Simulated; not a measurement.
A plane-wave DFT run (scalar-relativistic PAW potentials unless the input names others): input and command.

```yaml
crystal:
  lattice:
    - [2.5496644522, 0.001330628, -0.0140210656]
    - [-1.2736798684, 2.0852190195, -0.0179270332]
    - [-0.0486626019, -0.0999396295, 8.363097067]
  atoms:
    - { symbol: C, position: [0.3271081455, 0.6683976203, 0.0012622226] }
    - { symbol: C, position: [0.6728918545, 0.3316023797, -0.0012622226] }
basis:
  ecutwfc: 500
kpoints:
  mp_grid: { grid: [18, 18, 4] }
hamiltonian:
  xc: r2scan
scf:
  occupations: { method: gaussian, width: 0.15 }
  max_iter: 1
output:
  forces: true
  eigenvalues: true
  stress: true
```

```bash
dft run input.yaml --threads 1 --pin off --max-ram 2560MiB --backend cpu --events-out ev --progress --plain --runs-dir out
```

Abridged log:
```
Pseudopotentials: kind: paw
Pseudopotential: C, paw, valence charge 4, recommended cutoff 500 eV (meta_gga)
Functional definition: r2SCAN
Crystal: 2 atoms, lattice volume = 44.470 Å³
Basis set: ecut = 500 eV, 1135 PW (Γ), exchange–correlation on 80×72×256 points (64 copies of the dense FFT grid, shifted against one another)
Bands: 8, of which v1, the nominal top of the filled ones, is band 4 counted from 1 (3 counted from 0)
Symmetry: 2 space group operations
Space group: P-1 (ITA 2), of the structure as read, at distance tolerance 3.5e-5 Å
k-points: 652 of 1296
Initial density: superposition of atomic densities (neutral atoms: chi_scale 0, normalization atom), corrected by the library's trained network
Initial wavefunctions: pseudopotential atomic-orbital guess
Functional: x = r2scan, c = r2scan; τ floored in thin density (d = 2e-4 eV/Å³)
SCF iter   1: F=—  HF=-503.131116 eV  |F-HF|=—  |Δ(HF+E_count)|=         —  Δρ=5.54e-3  dr2=4.15e-3  dr2_τ=3.91e-1  ethr=1.77e-3  ⟨swp⟩=4.5  Hψ=72084  notcnv=0
```

Question: What is wrong with this input?

Answer: The fault is too few SCF iterations (scf.max_iter: not typed → 1, the first being the value of the sound run). Setting it back cures it. The log, from which this was withheld above, says: «Error: did not converge after 1 iterations: tau_residual = 3.91e-1 (threshold 1.00e-7), under the density mixer `msr1`, which `scf.mixing.algorithm: auto` chose by the deck's other keys (type `scf.mixing.algorithm: msr1` to keep it); raise `scf.max_iter`, which need not help a stalled SCF, or adjust the mixing (`scf.mixing`) or, under a smearing, its width (`scf.occupations.width` …» The run stopped without converging. A reference run from the same start on usual settings converged with pressure -2.36 GPa, largest force 1.961 eV/Å, gap on the mesh 0.96 eV.

It took 4.8 s on 1 thread of AMD EPYC 9R45 96-Core Processor (Zen 5), on a shared host, peak memory 0.64 GiB.